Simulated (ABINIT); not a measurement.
Runs of ABINIT 10.8.3 (patched build) on ZrO2. It takes space group Fm-3m (No. 225, cubic). Conventional cell: a = 5.090 Å, b = 5.090 Å, c = 5.090 Å, α = 90.00°, β = 90.00°, γ = 90.00°. Around Zr (site symmetry m-3m) lie 8 O at 2.20 Å. Around O (site symmetry -43m) lie 4 Zr at 2.20 Å. Measurements of this composition are mostly on another form, of space group No. 14.

| task | level | potentials or basis | k mesh | cutoff (eV) | fine-grid cutoff | mesh quality | gap on the mesh (eV) | pressure (GPa) | V0 of scaled cells (Å³/atom) | B0 (GPa) |
| --- | --- | --- | --- | --- | --- | --- | --- | --- | --- | --- |
| equation of state | RPBE | JTH PAW PBE v2.0 | 9 × 9 × 9 | 626 | 1224.51 eV | not flagged | - | - | 11.37 | (b) |
| band structure | PBE | JTH PAW PBE v2.0 | 9 × 9 × 9 | 626 | 1224.51 eV | not flagged | 3.40 | (c) | - | - |
| single point | LDA | JTH PAW LDA v2.0 | 5 × 5 × 5 | 626 | 1224.51 eV | coarse | (a) | -10.1 | - | - |
| band structure | PBE | PseudoDojo NC SR PBE v0.4.1 standard | 9 × 9 × 9 | 1143 | - | not flagged | 3.42 | 3.3 | - | - |
| equation of state | revPBE+D3 | JTH PAW PBE v2.0 | 9 × 9 × 9 | 626 | 1224.51 eV | not flagged | - | - | 11.05 | 230 |

Alike in all rows: no spin polarisation; cell as given; smearing fermi-dirac 0.05 eV.

Task: Estimate the missing entries.

Result: (a) 3.44; (b) 222; (c) 3.1.

Caveats: some runs use coarse meshes; pressures at fixed basis lie under the slope of the energies (some runs); the PAW data sets were made with another functional, which shifts forces and pressure a little (some runs); an odd mesh through Γ misses points on the zone boundary, where band edges often lie (some runs).

A k mesh can miss the band edges, and the runs leave out spin-orbit coupling on Zr.

Wall time of the runs with 3 atoms in the input: LDA single point, 5.7 s; PBE band structure (2 runs), 60 s to 1.9 min each; RPBE equation of state, 2.1 min; revPBE+D3 equation of state, 2.1 min. They ran on one thread of Arm Neoverse V2. Launch command: `abinit run.abi > log 2>&1`. Each time covers all that its run computed. The hosts were shared with other jobs, which can slow a run.
